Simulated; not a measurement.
139La NMR of the central transition in La2Ti2O7

Cell: a refined structure from the COD whose atoms were relaxed with PBE, the cell held.

Space group P2_1 (No. 4); a = 7.8000, b = 5.5460, c = 13.0110 Å, β = 98.60°.

| site | Wyckoff | site symmetry | x | y | z |
| --- | --- | --- | --- | --- | --- |
| La1 | 2a | 1 | 0.2795 | 0.7461 | 0.1159 |
| La3 | 2a | 1 | 0.7732 | 0.7392 | 0.0971 |
| La5 | 2a | 1 | 0.3507 | 0.1972 | 0.3896 |
| La7 | 2a | 1 | 0.8528 | 0.1508 | 0.4177 |
| Ti9 | 2a | 1 | 0.0318 | 0.2334 | 0.1196 |
| Ti11 | 2a | 1 | 0.5275 | 0.2348 | 0.1213 |
| Ti13 | 2a | 1 | 0.0776 | 0.7047 | 0.3231 |
| Ti15 | 2a | 1 | 0.5831 | 0.7006 | 0.3266 |
| O17 | 2a | 1 | 0.7771 | 0.1971 | 0.1093 |
| O19 | 2a | 1 | 0.2732 | 0.3121 | 0.0929 |
| O21 | 2a | 1 | 0.0347 | 0.9764 | 0.0184 |
| O23 | 2a | 1 | 0.4750 | 0.9763 | 0.0202 |
| O25 | 2a | 1 | 0.1070 | 0.0371 | 0.2283 |
| O27 | 2a | 1 | 0.5078 | 0.0428 | 0.2314 |
| O29 | 2a | 1 | 0.0289 | 0.5471 | 0.1855 |
| O31 | 2a | 1 | 0.5623 | 0.5512 | 0.1843 |
| O33 | 2a | 1 | 0.0857 | 0.4422 | 0.4087 |
| O35 | 2a | 1 | 0.6179 | 0.4278 | 0.3982 |
| O37 | 2a | 1 | 0.1224 | 0.9258 | 0.4313 |
| O39 | 2a | 1 | 0.5966 | 0.9161 | 0.4403 |
| O41 | 2a | 1 | 0.3277 | 0.6653 | 0.3091 |
| O43 | 2a | 1 | 0.8258 | 0.7850 | 0.3045 |

One atom of each set is listed.

The numbers come from a DFT calculation (PBE, plane waves and PAW, scalar-relativistic, 420 eV cutoff, Γ-centred 3×4×2 k-points, Fermi–Dirac smearing 0.02 eV).

139La has I = 7/2 and Q = 206.0 mb (Pyykkö 2018); at 11.7 T its Larmor frequency is ν₀ = 70.9 MHz (from the bare nuclear moment; shielding lowers the observed one by a per cent or two). Only the quadrupole interaction is simulated: positions count from each site's isotropic chemical shift, and shift anisotropy, dipolar and J coupling are left out.

Problem. Simulate the second-order pattern (static powder, Gaussian broadening 100 kHz) of site La7 (7 O at 2.38–2.52 Å).

Solution. The calculation gives C_Q = 122 MHz and η = 0.24, so ν_Q = 8.72 MHz and the centre of gravity lies at -7707 ppm (-547 kHz).

```json
{"offset (kHz)": "-2406.1", "height": "0"}
{"offset (kHz)": "-2242.2", "height": "18"}
{"offset (kHz)": "-2078.4", "height": "53"}
{"offset (kHz)": "-1914.6", "height": "58"}
{"offset (kHz)": "-1750.7", "height": "64"}
{"offset (kHz)": "-1586.9", "height": "74"}
{"offset (kHz)": "-1423.1", "height": "99"}
{"offset (kHz)": "-1259.2", "height": "92"}
{"offset (kHz)": "-1095.4", "height": "71"}
{"offset (kHz)": "-931.6", "height": "64"}
{"offset (kHz)": "-767.7", "height": "59"}
{"offset (kHz)": "-603.9", "height": "57"}
{"offset (kHz)": "-440.1", "height": "55"}
{"offset (kHz)": "-276.2", "height": "54"}
{"offset (kHz)": "-112.4", "height": "54"}
{"offset (kHz)": "51.4", "height": "47"}
{"offset (kHz)": "215.3", "height": "45"}
{"offset (kHz)": "379.1", "height": "49"}
{"offset (kHz)": "542.9", "height": "57"}
{"offset (kHz)": "706.8", "height": "76"}
{"offset (kHz)": "870.6", "height": "100"}
{"offset (kHz)": "1034.4", "height": "60"}
{"offset (kHz)": "1198.3", "height": "18"}
{"offset (kHz)": "1362.1", "height": "0"}
```

Without spin–orbit coupling (the program notes it for La) the gradients can shift by some per cent, and by up to a factor of two, as the program warns.

Timing: the run behind this (44 atoms in its input) took 5.8 min of wall time on 4 threads of Intel Xeon Platinum 8259CL (Skylake/Cascade Lake). Launch command: `dft run input.yaml --threads 4 --pin off --max-ram 8192MiB --backend cpu --events-out ev --progress --plain --runs-dir out`. The host was shared, and the program was a development build.
